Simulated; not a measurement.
**Equilibrium volume of Os by functional**

```cif
data_structure
_symmetry_space_group_name_H-M 'P 1'
_symmetry_Int_Tables_number 1
_cell_length_a 2.7341
_cell_length_b 2.7341
_cell_length_c 4.3197
_cell_angle_alpha 90.000
_cell_angle_beta 90.000
_cell_angle_gamma 120.000
_cell_volume 27.96
loop_
_atom_site_label
_atom_site_type_symbol
_atom_site_fract_x
_atom_site_fract_y
_atom_site_fract_z
_atom_site_occupancy
Os1 Os 0.33333 0.66667 0.25000 1
Os2 Os 0.66667 0.33333 0.75000 1
```

The runs use the primitive cell with vectors (2.734, 0.000, 0.000), (-1.367, 2.368, 0.000), (0.000, 0.000, 4.320) Å, to which the k mesh refers.

The geometry is COD entry 9017843, unchecked; take it as a test cell.

Spin–orbit coupling is left out, though it moves levels of the heavy atoms by tenths of an eV or more.

All-electron LAPW, scalar-relativistic.

Sampling and basis: a Γ-centred 17×17×10 k mesh, Fermi–Dirac smearing of 0.08 eV, basis error target 1 meV/atom, no spin polarisation.

With PBE, a Birch–Murnaghan fit over five volumes gives V0 = 14.28 Å³/atom, B0 = 396.8 GPa and B0′ = 4.76. At the listed cell (13.98 Å³/atom) the functionals give these pressures:

```
functional  P (GPa)
       PBE     8.76
       LDA    -8.67
    PBEsol    -2.70
    r²SCAN     1.05
```

(1) Taking the stiffness at this cell, B = B0 + B0′P = 438.5 GPa, to hold for all functionals, estimate each one's zero-pressure volume for this shape.

(2) A second LDA run at V/V(cell) = 0.96 gives 9.64 GPa. Use both LDA points to improve its estimate.

## Answers

(1) Murnaghan's form from the cell, V0 = V (1 − B0′P/B)^(−1/B0′), gives LDA 13.72, PBEsol 13.90, r²SCAN 14.02 Å³/atom, against 14.28 for PBE; in length, LDA -1.3 %, PBEsol -0.9 %, r²SCAN -0.6 % from PBE. Each functional's own stiffness differs, by 20 to 30 % at times, and the shifts of volume are uncertain by as much.

(2) The mean modulus over that step is −ΔP/Δln V = 449 GPa. A Murnaghan curve with the same B0′ through both points has B0 = 448 GPa and V0 = 13.70 Å³/atom, which confirms the first estimate of 13.72.

Time and hardware: 9 timed runs behind this (inputs of 2 atoms) needed 84 s to 1.9 min of wall time each (median 1.7 min), on one thread of Arm Neoverse V1 (where recorded). Some hosts were shared, so the times are rough. The program was a development build.
